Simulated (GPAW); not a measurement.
# Pd (Im-3m) in GPAW: a series of runs

The runs below take Pd through band structure, equation of state, with LDA.

Program: GPAW 26.7.0. These are calculated values, not measurements. Logs are shortened: lines on timing, memory, paths and dates and some standing lists are left out, and cuts for length are marked. The log counts tension as positive stress, the text compression.

## (1) The crystal as given

It takes space group Im-3m (No. 229, cubic). Conventional cell: a = 3.145 Å, b = 3.145 Å, c = 3.145 Å, α = 90.00°, β = 90.00°, γ = 90.00°. Pd (site symmetry m-3m) has 8 Pd at 2.72 Å as nearest neighbours.

This isn't the form of Pd at room conditions, which is fcc.

## (2) Band structure, LDA

Contents of run.py:

```python
from ase import Atoms
from ase.dft.bandgap import bandgap
from ase.io import write
from ase.units import GPa
from gpaw import GPAW, PW

atoms = Atoms(['Pd'],
              cell=[[-1.572281, 1.572281, 1.572281],
                    [1.572281, -1.572281, 1.572281],
                    [1.572281, 1.572281, -1.572281]],
              scaled_positions=[[0.0, 0.0, 0.0]],
              pbc=True)

calc = GPAW(mode=PW(600),
            xc='LDA',
            kpts={'size': (12, 12, 12), 'gamma': True},
            occupations={'name': 'fermi-dirac', 'width': 0.05},
            nbands=17,
            convergence={'density': 1e-05, 'energy': 1e-05},
            maxiter=150,
            txt='gpaw.txt')
atoms.calc = calc
energy = atoms.get_potential_energy()
forces = atoms.get_forces()
stress = atoms.get_stress()
calc.write('gs.gpw')
write('result.traj', atoms)
print(f'Energy: {energy:.6f} eV')
print('Forces (eV/A):')
print(forces.round(4))
print('Stress (GPa):', (stress / GPa).round(3))
print('Fermi level:', round(calc.get_fermi_level(), 4), 'eV')
print(f'Gap: {bandgap(calc)[0]:.4f} eV, direct: {bandgap(calc, direct=True)[0]:.4f} eV')

path = atoms.cell.bandpath('GHNGPH,PN', npoints=100, eps=1e-4)
bs_calc = calc.fixed_density(kpts=path, symmetry='off', nbands=25,
                             convergence={'bands': 'CBM+6.0', 'eigenstates': 1e-6}, txt='bands.txt')
bs = bs_calc.band_structure()
bs.write('bs.json')
print(f'Gap on the path: {bandgap(bs_calc)[0]:.4f} eV')
```

Potentials or basis: the program's PAW data sets (release 1.2.1) made for this functional, pw.

Run with:

```bash
$ OMP_NUM_THREADS=1 python run.py
```

gpaw.txt:

```text
__  _  _
 | _ |_)|_||  |
 |__||  | ||/\| - 26.7.0

Input parameters:
  mode=PW(ecut=600.0),
  convergence={'density': 1e-05, 'energy': 1e-05},
  kpts=MonkhorstPack(size=(12, 12, 12), gamma=True),
  maxiter=150,
  nbands=17,
  occupations=Occupations(name='fermi-dirac', width=0.05),
  xc=XC(name='LDA')

Diagonalizing LCAO Hamiltonian
Converting LCAO to pw mode

       Pd

Atoms  # Å, Bohr magnetons
|   | symbol |        x |        y |        z |    initial magnetic moments |
|---|--------|----------|----------|----------|-----------------------------|
| 0 |     Pd | 0.000000 | 0.000000 | 0.000000 | ( 0.0000,  0.0000,  0.0000) |

Unit cell  # Å
| periodic |         x |         y |         z |  lengths |     angles |
|----------|-----------|-----------|-----------|----------|------------|
|      yes | -1.572281 |  1.572281 |  1.572281 | 2.723271 | 109.471221 |
|      yes |  1.572281 | -1.572281 |  1.572281 | 2.723271 | 109.471221 |
|      yes |  1.572281 |  1.572281 | -1.572281 | 2.723271 | 109.471221 |

Number of symmetries: 48
Symmetry operations  # r_c * U_cc + t_c -> r_c
|    | kind |            matrix            |
|----|------|------------------------------|
|  0 |  σ   |  1, 1, 1,  0, 0,-1,  0,-1, 0 |
|  1 |  C4  |  1, 1, 1,  0, 0,-1, -1, 0, 0 |
|  2 |  C2  |  1, 1, 1,  0,-1, 0,  0, 0,-1 |
|  3 |  S6  |  1, 1, 1,  0,-1, 0, -1, 0, 0 |
|  4 |  S6  |  1, 1, 1, -1, 0, 0,  0, 0,-1 |
|  5 |  C4  |  1, 1, 1, -1, 0, 0,  0,-1, 0 |
|  6 |  E   |  1, 0, 0,  0, 1, 0,  0, 0, 1 |
|  7 |  σ   |  1, 0, 0,  0, 1, 0, -1,-1,-1 |
|  8 |  σ   |  1, 0, 0,  0, 0, 1,  0, 1, 0 |
|  9 |  C3  |  1, 0, 0,  0, 0, 1, -1,-1,-1 |
| 10 |  C3  |  1, 0, 0, -1,-1,-1,  0, 1, 0 |
| 11 |  σ   |  1, 0, 0, -1,-1,-1,  0, 0, 1 |
| 12 |  σ   |  0, 1, 0,  1, 0, 0,  0, 0, 1 |
| 13 |  C2  |  0, 1, 0,  1, 0, 0, -1,-1,-1 |
| 14 |  C3  |  0, 1, 0,  0, 0, 1,  1, 0, 0 |
| 15 |  S4  |  0, 1, 0,  0, 0, 1, -1,-1,-1 |
| 16 |  S4  |  0, 1, 0, -1,-1,-1,  1, 0, 0 |
| 17 |  C3  |  0, 1, 0, -1,-1,-1,  0, 0, 1 |
| 18 |  C3  |  0, 0, 1,  1, 0, 0,  0, 1, 0 |
| 19 |  S4  |  0, 0, 1,  1, 0, 0, -1,-1,-1 |
| 20 |  σ   |  0, 0, 1,  0, 1, 0,  1, 0, 0 |
| 21 |  C3  |  0, 0, 1,  0, 1, 0, -1,-1,-1 |
| 22 |  C2  |  0, 0, 1, -1,-1,-1,  1, 0, 0 |
| 23 |  S4  |  0, 0, 1, -1,-1,-1,  0, 1, 0 |
| 24 |  C4  |  0, 0,-1,  1, 1, 1,  0,-1, 0 |
| 25 |  σ   |  0, 0,-1,  1, 1, 1, -1, 0, 0 |
| 26 |  S6  |  0, 0,-1,  0,-1, 0,  1, 1, 1 |
| 27 |  C2  |  0, 0,-1,  0,-1, 0, -1, 0, 0 |
| 28 |  C4  |  0, 0,-1, -1, 0, 0,  1, 1, 1 |
| 29 |  S6  |  0, 0,-1, -1, 0, 0,  0,-1, 0 |
| 30 |  S6  |  0,-1, 0,  1, 1, 1,  0, 0,-1 |
| 31 |  C4  |  0,-1, 0,  1, 1, 1, -1, 0, 0 |
| 32 |  C4  |  0,-1, 0,  0, 0,-1,  1, 1, 1 |
| 33 |  S6  |  0,-1, 0,  0, 0,-1, -1, 0, 0 |
| 34 |  σ   |  0,-1, 0, -1, 0, 0,  1, 1, 1 |
| 35 |  C2  |  0,-1, 0, -1, 0, 0,  0, 0,-1 |
| 36 |  C2  | -1, 0, 0,  1, 1, 1,  0, 0,-1 |
| 37 |  S6  | -1, 0, 0,  1, 1, 1,  0,-1, 0 |
| 38 |  S6  | -1, 0, 0,  0, 0,-1,  1, 1, 1 |
| 39 |  C2  | -1, 0, 0,  0, 0,-1,  0,-1, 0 |
| 40 |  C2  | -1, 0, 0,  0,-1, 0,  1, 1, 1 |
| 41 |  i   | -1, 0, 0,  0,-1, 0,  0, 0,-1 |
| 42 |  S4  | -1,-1,-1,  1, 0, 0,  0, 1, 0 |
| 43 |  C3  | -1,-1,-1,  1, 0, 0,  0, 0, 1 |
| 44 |  C3  | -1,-1,-1,  0, 1, 0,  1, 0, 0 |
| 45 |  σ   | -1,-1,-1,  0, 1, 0,  0, 0, 1 |
| 46 |  S4  | -1,-1,-1,  0, 0, 1,  1, 0, 0 |
| 47 |  C2  | -1,-1,-1,  0, 0, 1,  0, 1, 0 |

BZ-sampling:
  Number of BZ points: 1728
  Number of IBZ points: 72

  Monkhorst-Pack size: [12, 12, 12]
  Monkhorst-Pack shift: [0.041666666666666664, 0.041666666666666664, 0.041666666666666664]

K-points  # in reciprocal-cell coordinates
|     |                                coordinates |     weight |
|-----|--------------------------------------------|------------|
|   0 | ( -0.00000000,  -0.00000000,  -0.00000000) | 0.00057870 |
|   1 | (  0.08333333,  -0.00000000,  -0.00000000) | 0.00694444 |
|   2 | (  0.08333333,   0.08333333,  -0.08333333) | 0.00347222 |
|   3 | (  0.16666667,  -0.00000000,  -0.08333333) | 0.01388889 |
|   4 | (  0.16666667,  -0.00000000,  -0.00000000) | 0.00694444 |
|   5 | (  0.16666667,   0.08333333,  -0.08333333) | 0.01388889 |
|   6 | (  0.16666667,   0.16666667,  -0.16666667) | 0.00347222 |
|   7 | (  0.25000000,  -0.08333333,  -0.08333333) | 0.00462963 |
|   8 | (  0.25000000,  -0.00000000,  -0.08333333) | 0.02777778 |
|   9 | (  0.25000000,  -0.00000000,  -0.00000000) | 0.00694444 |
| ... |                                            |            |
|  71 | (  0.50000000,   0.50000000,   0.50000000) | 0.00057870 |

Plane wave coefficients: 539
Cutoff: 600.0 eV

Spin-components: 1 (collinear spins)
Bands:           17
Projectors:      6
Spin-degeneracy: 2
Datatype:        complex128

Parallelization:
  kpt:    1
  domain: 1
  band:   1

Density:
  Valence electrons: 16.0
  Components: 1
  Grid points: [16 16 16]
  Charge: 0.0  # |e|

Potential:
  Grid points: [16 16 16]

species:
  Pd:
    name:    Palladium
    Z:       46.0
    valence: 16
    core:    30
    charge:  0.0  # [|e|]
    compensation charges:
      type: gauss
      rc: 0.38  # [Å]
      lmax: 2
    cutoffs:
      filter: 2.38  # [Å]
      core: 2.28  # [Å]
    projectors
    | kind |    occ | energy [eV] | rcut [Å] |
    |------|--------|-------------|----------|
    |   5s |  0.000 |      -3.604 |    1.228 |
    |   4p |  6.000 |     -51.371 |    1.360 |
    |   5p |  0.000 |      -0.356 |    1.360 |
    |   4d | 10.000 |      -4.308 |    1.228 |
    |    s |        |      23.607 |    1.228 |
    |    d |        |      22.904 |    1.228 |

    Using partial waves for Pd as LCAO basis

Reference energy: -137098.078098  # eV

eigensolver:
  PPCG
  Converge bands: occupied
  niter=2

density mixing:
  MSR1-Mixer
  Pratt-step length: 0.05
  Maximum mixing coefficient: 0.75
  Old densities: 10
  SVD Regularization: 0.005
  Good broyden scale: 1.0
  Trust region scale: 1.0
  Backstep threshold: 4.0
  History deletion threshold: 6.0
  Fourier metric: weight=20.0, sigma=0.015

occupation numbers:
  Fermi-Dirac:
    width: 0.0500  # eV

poisson solver:
  ecut: 4800.0  # eV

xc functional:
  name: None

convergence criteria:
- Maximum integral of absolute [dens]ity change: 1e-05 electrons / valence electron
- Maximum [total energy] change in last 3 cyles: 1e-05 eV / valence electron
- Maximum integral of absolute [eigenst]ate change: 4e-08 eV^2 / valence electron
maximum number of iterations: 150

SCF iterations
|iter     | |      energy | eigst |  dens |
|---------|-|-------------|-------|-------|
|iter:   1| |   -6.320037 | -0.14 |       |
|iter:   2| |   -6.010906 | -2.52 | -0.95 |
|iter:   3| |   -5.119676 | -1.39 | -1.01 |
|iter:   4| |   -5.106057 | -3.54 | -2.04 |
|iter:   5| |   -5.101557 | -4.01 | -2.21 |
|iter:   6| |   -5.101553 | -6.37 | -3.70 |
|iter:   7| |   -5.101553c| -7.27 | -4.05 |
|iter:   8| |   -5.101553c| -9.08c| -5.38c|

Converged in 8 steps
Energy contributions relative to reference atoms: (reference = -137098.078098)

Energy contributions:
  Kinetic:          -7.448636
  Coulomb:           2.397966
  Zero:             -0.214248
  External:          0.000000
  Xc:                0.168577
  Entropy:          -0.010423
  Spinorbit:         0.000000
  ----------------------------
  Free energy:      -5.106764
  Extrapolated:     -5.101553

dipole moment: (-4.692270, -4.692270, -4.692270)  # |e|*Ang

Fermi level: 8.293
Eigenvalues  # (at kpt = [-0.000, -0.000, -0.000])
| band index |      eig [eV] | occ [0-2] |
|------------|---------------|-----------|
|          0 |       -41.088 |     2.000 |
|          1 |       -41.088 |     2.000 |
|          2 |       -41.088 |     2.000 |
|          3 |         1.466 |     2.000 |
|          4 |         5.560 |     2.000 |
|          5 |         5.560 |     2.000 |
[... 9 lines left out ...]
|         15 |        39.119 |     0.000 |
|         16 |        39.119 |     0.000 |

No gap
No difference between direct/indirect transitions

Forces  # eV/Ang
|       x |        y |       z |
|---------|----------|---------|
| 0.00000 | -0.00000 | 0.00000 |  # Pd   0

Stress tensor  # eV/Ang^3
|        x |         y |         z |
|----------|-----------|-----------|
| 0.094268 |  0.000000 |  0.000000 |
| 0.000000 |  0.094268 | -0.000000 |
| 0.000000 | -0.000000 |  0.094268 |

# Writing to gs.gpw (mode='')
```

bands.txt:

```text
Diagonalizing LCAO Hamiltonian
Converting LCAO to pw mode
convergence criteria:
- Maximum integral of absolute [eigenst]ate change: 1e-06 eV^2 / valence electron
maximum number of iterations: 150

SCF iterations
|iter     | |      energy | eigst |  dens |
|---------|-|-------------|-------|-------|
|iter:   1| |             | -0.24 |       |
[... 104 lines left out ...]
         [ 0.15909091,  0.15909091,  0.34090909],
         [ 0.13636364,  0.13636364,  0.36363636],
         [ 0.11363636,  0.11363636,  0.38636364],
         [ 0.09090909,  0.09090909,  0.40909091],
         [ 0.06818182,  0.06818182,  0.43181818],
         [ 0.04545455,  0.04545455,  0.45454545],
         [ 0.02272727,  0.02272727,  0.47727273],
         [ 0.        ,  0.        ,  0.5       ]])),
  maxiter=150,
  nbands=25,
  occupations=Occupations(name='fermi-dirac', width=0.05),
  symmetry=Symmetry(point_group=False, time_reversal=False),
  xc=XC(name='LDA')
```

Wall time 12 s (1 thread of Intel Xeon 6975P-C (Granite Rapids), shared host); peak memory 0.18 GiB.

What came out:

* Free energy: -5.1068 eV
* Pressure: -15.1 GPa
* Band gap along the path: none (metal or under the smearing width)

Levels at the corners of the path, in eV from the Fermi level:
| point | band 5 | band 6 | band 7 | band 8 | band 9 |
| --- | --- | --- | --- | --- | --- |
| Γ | -2.73 | -2.73 | -2.73 | -0.85 | -0.85 |
| H | -4.82 | 0.22 | 0.22 | 0.22 | 9.02 |
| N | -3.85 | -0.93 | -0.64 | 0.58 | 1.42 |
| Γ | -2.73 | -2.73 | -2.73 | -0.85 | -0.85 |
| P | -3.31 | -3.31 | -0.59 | -0.59 | 8.35 |
| H | -4.82 | 0.22 | 0.22 | 0.22 | 9.02 |
| P | -3.31 | -3.31 | -0.59 | -0.59 | 8.35 |
| N | -3.85 | -0.93 | -0.64 | 0.58 | 1.42 |

## (3) Equation of state, LDA

Contents of run.py:

```python
from ase import Atoms
from ase.eos import EquationOfState
from ase.io import Trajectory
from ase.units import GPa
from gpaw import GPAW, PW

atoms = Atoms(['Pd'],
              cell=[[-1.572281, 1.572281, 1.572281],
                    [1.572281, -1.572281, 1.572281],
                    [1.572281, 1.572281, -1.572281]],
              scaled_positions=[[0.0, 0.0, 0.0]],
              pbc=True)

traj = Trajectory('eos.traj', 'w')
volumes, energies = [], []
for x in [0.94, 0.96, 0.98, 1.0, 1.02, 1.04, 1.06]:
    a = atoms.copy()
    a.set_cell(atoms.cell * x**(1 / 3), scale_atoms=True)
    calc = GPAW(mode=PW(600),
                xc='LDA',
                kpts={'size': (12, 12, 12), 'gamma': True},
                occupations={'name': 'fermi-dirac', 'width': 0.05},
                nbands=17,
                convergence={'density': 1e-05, 'energy': 1e-05},
                maxiter=150,
                txt=f'eos-{x:.2f}.txt')
    a.calc = calc
    energies.append(a.get_potential_energy(force_consistent=True))
    volumes.append(a.get_volume())
    p = -a.get_stress()[:3].mean() / GPa
    calc.write(f'eos-{x:.2f}.gpw')
    traj.write(a)
    print(f'{x:.2f} {volumes[-1]:10.4f} A^3 {energies[-1]:14.6f} eV {p:9.3f} GPa', flush=True)

v0, e0, B = EquationOfState(volumes, energies, eos='birchmurnaghan').fit()
print(f'V0 = {v0:.4f} A^3, E0 = {e0:.6f} eV, B0 = {B / GPa:.2f} GPa')
```

Potentials or basis: the program's PAW data sets (release 1.2.1) made for this functional, pw.

Run with:

```bash
$ OMP_NUM_THREADS=1 python run.py
```

Wall time 57 s (1 thread of Intel Xeon 6975P-C (Granite Rapids), shared host); peak memory 0.19 GiB.

The run converged. Its results:

```
Equilibrium volume : 14.27 Å³/atom (rough: see the caveat)
Bulk modulus       : 222 GPa (rough)
```

Energy against volume, from the lowest point:
```
volume (Å³/atom)  energy (meV/atom)
          14.614               0.00
          14.925              13.57
          15.236              34.09
          15.547              60.64
          15.858              92.40
          16.169             128.65
          16.480             168.76
```

Caveat: the minimum lies near or beyond the end of the volumes run.
